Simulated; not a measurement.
**TiPd: strain energy, fitted**

TiPd, Pm-3m, a = 3.176 Å. The structure is a COD entry; whether it is the stable form wasn't checked. The program: PBE, PAW, 420 eV, Γ-centred 14×14×14 mesh on 2 atoms, Gaussian smearing 0.10 eV; no spin polarisation. Series: strain along c alone, the other axes held, atoms fixed by symmetry; x is the strain in per cent. y is the free energy over the unstrained cell, V0 = 16.015 Å³/atom.

```
x (%) y (meV/atom)
 -4.5             ?
 -3.0          5.28
 -1.5          1.22
  0.0          0.00
  1.5          1.13
  3.0          4.61
  4.5         10.82
```

Task: Fit y = c2 x² + c3 x³ to the other rows, turn c2 into a modulus, and predict the missing energy.

Result: Least squares on the rows shown. y = 0.5591 x² − 0.006548 x³. In eV per unit strain² c2 is 5.591; this is C33 with relaxed ions (E = ½ C33 V0 ε²): 2 × 5.591 × 160.2 / (16.015) = 112 GPa. With a term in x⁴ added, the coefficient of x² becomes 0.5162, 8 % less, which shows how far this figure hangs on the form. At x = -4.5 the fit asked for gives 11.92 meV/atom. The run gave 12.70 meV/atom, so the fit is 0.78 meV/atom too low, 6.1 % of the span of the series, against an rms of 0.13 meV/atom on the fitted rows. The row lies outside the fitted range. With a term in x⁴ added, a fit to the same known rows predicts 13.09 meV/atom, a smaller miss on the other side.

Run times: 7 of the runs behind this (PBE single point; inputs of 2 atoms) took 3.6 to 11 s of wall time each (median 8.2 s), on one thread (processor not recorded). The program was a development build.
